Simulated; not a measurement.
Input of a run:

input.yaml

```yaml
crystal:
  lattice:
    - [3.086, 0.0, 0.0]
    - [-1.543, 2.6725543961, 0.0]
    - [0.0, 0.0, 3.306]
  atoms:
    - { symbol: Nb, position: [0.0, 0.0, 0.0] }
    - { symbol: B, position: [0.6666666667, 0.3333333333, 0.5] }
    - { symbol: B, position: [0.3333333333, 0.6666666667, 0.5] }
hamiltonian:
  xc: r2scan
  pseudopotentials: { kind: paw }
kpoints:
  mp_grid: { grid: [10, 10, 8] }
scf:
  occupations: { method: fermi_dirac, width: 0.05 }
output:
  forces: true
  stress: true
  eigenvalues: true
relax:
  f_tol: 0.01
  max_steps: 40
  cell: { stress_tol: 0.05 }
```

Potentials or basis: built-in PAW.

Command:

```console
$ dft run input.yaml --threads 2 --pin off --max-ram 5632MiB --backend cpu --events-out ev --progress --plain --runs-dir out
```

Task: Estimate the relaxed volume.

Result: 9.23 Å³/atom.

Task: Estimate the space group after relaxing (to 0.05 Å).

Result: P6/mmm (No. 191).

Task: Predict the relaxed cell.

Result: a = 3.102 Å, b = 3.102 Å, c = 3.324 Å, α = 90.00°, β = 90.00°, γ = 120.00°.

Step by step:
```csv
step,energy change (eV),largest force (eV/Å),volume (Å³)
1,0.0000,0.0000,27.27
2,-0.0057,0.0000,27.77
3,-0.0061,0.0000,27.70
4,-0.0061,0.0000,27.70
5,-0.0063,0.0000,27.70
```

Caveat: the plane-wave basis is chosen anew once the cell has moved, so the energies of steps on either side of that aren't comparable; the PAW data sets come from PBE, with cores solved anew for the run's functional, which leaves a small shift of forces and pressure. Zero-point motion and thermal expansion aren't in these numbers.

Run time: the r2SCAN cell relaxation behind this (3 atoms in its input) took 9 s (wall time) on 2 threads of Arm Neoverse V2, with a peak memory of 0.39 GiB. The host was shared with other jobs. The program was a development build.
